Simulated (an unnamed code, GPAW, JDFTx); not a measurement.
**MnSe: 3 runs at one level of theory**

```
Se Mn
1.0
     0.00000    2.91000    2.91000
     2.91000    0.00000    2.91000
     2.91000    2.91000    0.00000
Se Mn
1 1
Cartesian
  1.4550 1.4550 1.4550
  0.0000 0.0000 0.0000
```

Alike in all runs: task single point; functional PBEsol; k mesh 8 × 8 × 8; occupations gaussian, width 0.05 eV; collinear spin, ferromagnetic start; no spin-orbit coupling. Pressure is positive in compression and, in plane waves, holds the error of the finite cutoff.

```tsv
program and potentials	plane-wave cutoff (eV)	notes	band gap (eV)	pressure (GPa)	net moment per atom (μB)
JDFTx, PseudoDojo-SR-PBEsol-0.4.1-standard with smoothed tails	1306	15.5 valence electrons an atom on average	no gap	-0.09	2.44
GPAW, PAW data sets generated for this functional	600	10.5 valence electrons an atom on average	?	?	?
unnamed code, all-electron LAPW, scalar-relativistic	-	-	no gap	-0.27	2.44
```

Q: Estimate from the other rows what the run with GPAW, PAW data sets generated for this functional gave.

A: No band gap; pressure -0.04 GPa; net moment per atom 2.44 μB. The other rows, which needn't bracket it: pressure -0.27 to -0.09; net moment per atom 2.44.

The unnamed code was a development build.
